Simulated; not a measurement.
# TaRu: enthalpy against pressure

TaRu, P4/mmm, a = 3.056 Å, c = 3.423 Å. The structure is a COD entry; whether it is the stable form wasn't checked. The program: PBE, PAW, 420 eV, Γ-centred 14×14×12 mesh on 2 atoms, Gaussian smearing 0.10 eV; no spin polarisation. Cell and atoms are relaxed at each pressure, and no other structure is tried, so the rows at high pressure may lie past a change of phase. y is the enthalpy over the state at zero pressure; there V0 = 15.986 Å³/atom. The pressures are the targets, met within 0.01 GPa.

```tsv
P (GPa)	y (eV/atom)
-2.0	-0.2003
0.0	0.0000
2.0	0.1987
5.0	0.4940
10.0	?
20.0	1.9254
40.0	3.7386
```

Question: Fit y = c1 P + c2 P² + c3 P³ to the other rows, say what c1 and c2 mean, and predict the missing value.

Answer: Least squares on the rows shown. y = 0.099735 P − 0.00018981 P² + 8.2622×10⁻⁷ P³. Since dH/dP = V, c1 is V0: 0.099735 eV/GPa × 160.2 = 15.978 Å³ against 15.986; c2 = −V0/(2B0) gives B0 = 263 GPa, where a Birch–Murnaghan fit to the volumes of the same runs (not shown) gives 253 GPa. At P = 10.0 the fit asked for gives 0.9792 eV/atom. The run gave 0.9791 eV/atom, so the fit is 0.0001 eV/atom too high, a small miss on the scale of the series.

Spin–orbit coupling is left out, which can shift energies with elements as heavy as these.

Time and hardware: 7 of the runs behind this (inputs of 2 atoms) took 35 to 65 s of wall time each (median 37 s), on one thread of Arm Neoverse V1 (where recorded). Among them: PBE cell relaxation, 65 s. Some hosts were shared, so the times are rough. The program was a development build.
